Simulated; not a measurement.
LuSb:

```
CELL_PARAMETERS angstrom
0.00000 3.03933 3.03933
3.03933 0.00000 3.03933
3.03933 3.03933 0.00000
ATOMIC_POSITIONS crystal
Lu 0.00000 0.00000 0.00000
Sb 0.50000 0.50000 0.50000
```

The cell is a database's computed one.

| Quantity | Value |
| --- | --- |
| Program | unnamed code |
| Task | single point |
| Functional | PBEsol |
| Potentials or basis | all-electron LAPW, scalar-relativistic |
| Cutoff | 221 eV (chosen from the basis error) |
| Basis error allowed | 0.001 eV/atom |
| k mesh | 8 × 8 × 8 |
| Occupations | fermi-dirac, width 0.05 eV |
| Spin | no spin polarisation |

On this cell: pressure -2.5 GPa; largest force zero by symmetry; band gap on the k mesh none (metal or under the smearing width).

The same run follows on a disturbed copy (atoms moved at random, drawn with an rms of 0.05 Å):

```
CELL_PARAMETERS angstrom
0.00000 3.03933 3.03933
3.03933 0.00000 3.03933
3.03933 3.03933 0.00000
ATOMIC_POSITIONS crystal
Lu 0.00098 0.99468 0.00556
Sb 0.49216 0.50005 0.50935
```

What changes?

The energy (extrapolated to zero smearing) moves by +1.3 meV/atom; pressure -2.5 GPa; largest force 0.160 eV/Å; band gap on the k mesh none (metal or under the smearing width).

Forces on the atoms (eV/Å):
```
Lu   0.133 -0.073 -0.050
Sb  -0.133  0.073  0.050
```

Cost: of two timed runs behind this (PBEsol single point; inputs of 2 atoms), the shorter needed 12 s of wall time and the longer 2.7 min, on one thread of Arm Neoverse V1. Launch command: `dft run input.yaml --threads 1 --pin off --max-ram 3072MiB --backend cpu --events-out ev --progress --plain --runs-dir out`. The hosts were shared, and the program was a development build.
